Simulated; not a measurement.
Method: DFT PBE, scalar-relativistic, plane waves, PAW. All cells share a 420 eV cutoff and Γ-centred k meshes spaced at most about 0.3 Å⁻¹ (about 0.25 or finer for metals, 2π included). No spin polarisation.

All energies are static (0 K, no zero-point motion).

Two relaxed structures of HfTe2:

A.

```
Hf Te
1.0
     3.97605    0.00000    0.00000
    -1.98803    3.44336    0.00000
     0.00000    0.00000    7.19645
Hf Te
1 2
Direct
  0.00000 0.00000 0.00000
  0.33333 0.66667 0.24629
  0.66667 0.33333 0.75371
```

B.

```
Hf Te
1.0
     1.99107   -3.44947    0.00000
     1.99107    3.44947    0.00000
     0.00000    0.00000   15.22732
Hf Te
2 4
Cartesian
  1.9911 2.2533 7.4978
  1.9911 -2.2533 15.1115
  1.9911 -2.3461 5.7303
  1.9911 -0.0463 9.2672
  1.9911 2.3461 13.3439
  1.9911 0.0463 1.6536
```

**Question.** Which would you expect to be lower, and how large is the difference?

**Answer.** They are level within the accuracy (2 meV/atom apart, with A the lower in these runs). A has the cadmium iodide type, space group P-3m1 (No. 164), 32.8 Å³/atom and no gap on its mesh; B has space group Cmc2_1 (No. 36), 34.9 Å³/atom and no gap. In A, around Hf lie 6 Te at 2.90 Å; Te is surrounded by 3 Hf at 2.90 Å. In B, around Hf lie 6 Te at 2.90 Å; Te on its first site is surrounded by 3 Hf at 2.90 Å; around Te on its second site lie 3 Hf at 2.90 Å. Origin: A, reached from a Materials Project cell, among other starts; B, invented. Checks on A: no imaginary mode on a 2×2×1 q mesh.

The k mesh leaves some 4 meV/atom of noise in the energy of each metallic cell. No dispersion correction is applied, so the spacing and binding between layers, chains or molecules are poorly described (P-3m1, Cmc2_1), and this can change margins and order among such cells. Spin–orbit coupling, which can matter for Hf and Te, is left out. Cells relaxed within their symmetry can be saddle points.
